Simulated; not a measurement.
**How much do the gradients of Sc₂Cu₂Ge₄O₁₃ depend on the method?**

Cell: a computed structure from the Materials Project (it need not be an observed phase), its atoms then relaxed with PBE in this cell.

Space group P2_1/m (No. 11); a = 4.9814, b = 8.8722, c = 12.4396 Å, β = 96.06°.

| site | Wyckoff | site symmetry | x | y | z |
| --- | --- | --- | --- | --- | --- |
| Sc | 4f | 1 | 0.9540 | 0.0621 | 0.6269 |
| Cu | 4f | 1 | 0.9529 | 0.9979 | 0.8769 |
| Ge9 | 2e | m | 0.6021 | 0.7500 | 0.5150 |
| Ge11 | 2e | m | 0.3888 | 0.7500 | 0.9930 |
| Ge13 | 2e | m | 0.3229 | 0.7500 | 0.7511 |
| Ge15 | 2e | m | 0.4902 | 0.7500 | 0.2334 |
| O17 | 4f | 1 | 0.8042 | 0.4171 | 0.0043 |
| O21 | 2e | m | 0.2896 | 0.7500 | 0.4329 |
| O23 | 4f | 1 | 0.8772 | 0.4157 | 0.2528 |
| O27 | 4f | 1 | 0.2065 | 0.4172 | 0.4945 |
| O31 | 2e | m | 0.5517 | 0.7500 | 0.8727 |
| O33 | 2e | m | 0.2113 | 0.2500 | 0.6760 |
| O35 | 2e | m | 0.4522 | 0.2500 | 0.3466 |
| O37 | 2e | m | 0.3662 | 0.2500 | 0.8932 |
| O39 | 4f | 1 | 0.7148 | 0.0872 | 0.7581 |

One atom of each set is listed.

First run. Method: Kohn–Sham DFT, PBE, plane waves and PAW, scalar-relativistic, collinear spin, 420 eV cutoff, Γ-centred 5×3×2 k-points, Fermi–Dirac smearing 0.02 eV. Start moments as typed (μB): 1 on each Cu, none on the rest.

```tsv
site	V_zz (10²¹ V/m²)	η	m (μB)
Sc	-2.79	0.96	0.00
Cu	-11.36	0.16	0.63
Ge9	5.44	0.01	0.00
Ge11	2.59	0.65	0.00
Ge13	2.55	0.75	0.00
Ge15	4.45	0.56	0.00
O17	-10.35	0.69	0.15
O21	9.64	0.32	0.01
O23	9.54	0.85	0.06
O27	8.98	0.09	0.00
O31	-10.90	0.76	0.02
O35	13.53	0.30	0.01
O37	-10.60	0.78	0.01
O39	9.29	0.74	0.07
```

Second run. The same atoms and settings, except that the functional is r2SCAN and the cutoff is 500 eV.

**Question.** Given the first result, estimate the second.

**Answer.** 

```csv
site,V_zz,η,change of V_zz,m (μB)
Sc,-2.77,0.96,+0.02,0.00
Cu,-12.47,0.21,-1.11,0.70
Ge9,5.69,0.00,+0.25,0.00
Ge11,2.68,0.77,+0.09,0.00
Ge13,2.77,0.66,+0.22,0.00
Ge15,4.71,0.53,+0.26,0.00
O17,-9.96,0.73,+0.39,0.13
O21,9.69,0.33,+0.05,0.00
O23,9.45,0.83,-0.09,0.06
O27,8.91,0.06,-0.07,0.00
O31,-10.84,0.74,+0.06,0.01
O35,13.40,0.31,-0.13,0.01
O37,-10.55,0.76,+0.05,0.01
O39,9.22,0.70,-0.07,0.06
```

The largest change of V_zz is on Cu, from -11.36 to -12.47. In per cent, |V_zz| changes by -1 on Sc, +10 on Cu, +3 to +9 on Ge, -4 to +1 on O (all sites that start above 0.5). The table leaves out 1 of the 15 sites, with |V_zz| up to 9.56; their tensors move by 0.11 at most along any direction. The statements above cover all sites. The absolute magnetisation of the cell goes from 4.3 to 4.4 μB.

All moments are parallel here, as the start or the cell imposes; many such compounds order antiparallel, where fields and spin densities carried over to other atoms largely cancel. The magnetic order is the one that the run reached from its start moments, not necessarily the measured one.
For the first run: With a gap of 0.5 eV on this mesh, the gradients can still move by some per cent as the k-mesh gets denser.
For the second run: At this cell the r2SCAN pressure is -5 GPa, so with r2SCAN the cell would shrink if it were relaxed. The entry's cell may itself be off. The largest force is 0.5 eV/Å, so the atoms aren't at the calculated equilibrium and relaxing them would move these values. The program didn't check the stability of this electronic state in full, so a lower one may lie near.

Timing: two timed runs behind this (inputs of 42 atoms) took 2.1 min of wall time each, on 4 threads of Intel Xeon 6975P-C (Granite Rapids). Launch command: `dft run input.yaml --threads 4 --pin off --max-ram 8192MiB --backend cpu --events-out ev --progress --plain --runs-dir out`. The hosts were shared, and the program was a development build.
